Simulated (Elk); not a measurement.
**Deep levels in MnBr$_{2}$**

```yaml
crystal:
  lattice:
    - [3.87142, 0.00000, 0.00000]
    - [-1.93571, 3.35275, 0.00000]
    - [0.00000, 0.00000, 6.48343]
  atoms:
    - { symbol: Mn, position: [0.00000, 0.00000, 0.00000] }
    - { symbol: Br, position: [0.33333, 0.66667, 0.23213] }
    - { symbol: Br, position: [0.66667, 0.33333, 0.76787] }
```

Atom numbers follow the list: Mn1, Br2, Br3.

The cell is the one relaxed in the Materials Project (mp-28306), not relaxed further here; entries there can be hypothetical.

Runs of this kind can end on a higher state of the open shell or of the magnetic order, so this needn't be the ground state of the method.

Level of theory: DFT, PBE, all-electron APW+lo, Dirac cores, scalar-relativistic bands in Elk 11.2.3 with local patches.

Settings: a Γ-centred 8×8×5 k mesh, Fermi–Dirac smearing of 0.0136 eV, R·Kmax = 8 on the mean sphere radius, lmax = 10, spin-polarised from start moments Mn1 up, ending with a cell moment of 5.00 μB; no run of a second program bears this one out, and levels, gaps and moments can depend on Elk's basis and start.

Levels are Kohn–Sham eigenvalues in eV below the valence-band top. Cores are solved by the Dirac equation on point nuclei, without Breit or QED terms; the bands are scalar-relativistic. These are initial-state values: measured binding energies are usually larger (except deep s levels of the heaviest atoms), while splittings and shifts carry over better.

Mn1 (sphere radius 2.34 bohr, 23.33 e inside): 1s 6421.5, 2s 736.53, 2p1/2 629.79, 2p3/2 619.36
Br2 (sphere radius 2.34 bohr, 33.35 e inside): 1s 13307.3, 2s 1726.00, 2p1/2 1553.63, 2p3/2 1506.13, 3s 231.66, 3p1/2 171.73, 3p3/2 164.90

(1) What are the spin–orbit splittings of the core shells of Br2?

Results:

(1) 2p 47.5 eV, 3p 6.8 eV.

Run time: the Elk run behind this (3 atoms in its input) needed 4.6 min of wall time on one thread (processor not recorded).
